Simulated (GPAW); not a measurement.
KBr:

```xyz
2
Lattice="0.0000 3.3000 3.3000 3.3000 0.0000 3.3000 3.3000 3.3000 0.0000" Properties=species:S:1:pos:R:3 pbc="T T T"
Br    3.3000    3.3000    3.3000
K     0.0000    0.0000    0.0000
```

- Program: GPAW 26.7.0
- Task: relaxation of cell and atoms
- Functional: LDA
- Potentials or basis: the program's PAW data sets (release 1.2.1) made for this functional
- Cutoff: 600 eV
- Basis: pw
- k mesh: 7 × 7 × 7
- Occupations: fermi-dirac, width 0.05 eV
- Spin: no spin polarisation

At the start: pressure -1.7 GPa; volume 35.94 Å³/atom.

Question: How do energy, volume and symmetry change on relaxing?

Answer: Over 4 steps the energy falls by 20.6 meV/atom and the volume is 32.40 Å³/atom (-9.8 %); space group Fm-3m (No. 225, to 0.05 Å).

The path:
```tsv
step	energy change (eV)	largest force (eV/Å)	pressure (GPa)	volume (Å³)
1	0.0000	0.0000	-1.66	71.87
2	-0.0057	0.0000	-1.57	71.30
3	-0.0396	0.0000	0.39	63.43
4	-0.0411	0.0000	-0.06	64.80
```

Final structure:
```xyz
2
Lattice="0.0000 3.1880 3.1880 3.1880 0.0000 3.1880 3.1880 3.1880 0.0000" Properties=species:S:1:pos:R:3 pbc="T T T"
Br    3.1880    3.1880    3.1880
K     0.0000    0.0000    0.0000
```

Caveat: the real-space grid changes only in steps as the cell moves.

The LDA cell relaxation behind this (2 atoms in its input) took 40 s of wall time on one thread of Arm Neoverse V2. The host was shared with other jobs, which can slow a run.
